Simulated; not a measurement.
**NbIr: frozen-core PAW against all-electron methods**

```yaml
crystal:
  lattice:
    - [2.84800, 0.00000, 0.00000]
    - [0.00000, 2.84800, 0.00000]
    - [0.00000, 0.00000, 3.86300]
  atoms:
    - { symbol: Nb, position: [0.50000, 0.50000, 0.50000] }
    - { symbol: Ir, position: [0.00000, 0.00000, 0.00000] }
```

Atom numbers follow the list: Nb1, Ir2.

The geometry is COD entry 2310164, unchecked; take it as a test cell.

Spin–orbit coupling is left out, though it moves levels of the heavy atoms by tenths of an eV or more.

Levels of theory: DFT, LDA, PAW with the program's default frozen-core files, scalar-relativistic; DFT, LDA, all-electron LAPW, scalar-relativistic.

For PAW: a Γ-centred 14×14×11 k mesh, Fermi–Dirac smearing of 0.08 eV, cutoff 420 eV, no spin polarisation; the PAW files were made with PBE, and the program remakes their frozen cores for this functional. LAPW targets a basis error of 0.25 meV/atom. The runs share mesh, smearing and spin set-up. Plane-wave (PAW) pressures include the program's estimate of the Pulay term.

Stress and pressure are positive in compression.

Levels count from the Fermi level.

PAW results:

```csv
quantity,PAW
pressure (GPa),-6.71
stress xx (GPa),-6.81
stress zz (GPa),-6.51
highest filled level at X (eV),-1.025
lowest empty level at X (eV),1.135
highest filled level at A (eV),-1.329
lowest empty level at A (eV),1.402
highest filled level at Γ (eV),-0.267
lowest empty level at Γ (eV),1.481
```

**Question.** What does full-potential LAPW give for the same quantities?

**Answer.** 
```tsv
quantity	LAPW
pressure (GPa)	-6.69
stress xx (GPa)	-6.79
stress zz (GPa)	-6.49
highest filled level at X (eV)	-1.025
lowest empty level at X (eV)	1.136
highest filled level at A (eV)	-1.329
lowest empty level at A (eV)	1.402
highest filled level at Γ (eV)	-0.269
lowest empty level at Γ (eV)	1.483
```

Of two timed runs behind this (inputs of 2 atoms), the shorter took 12 s of wall time and the longer 65 s, on one thread of AMD EPYC 9R45 (Zen 5). Launch command: `dft run input.yaml --threads 1 --pin off --max-ram 3072MiB --backend cpu --events-out ev --progress --plain --runs-dir out`. The hosts were shared with other jobs. The program was a development build.
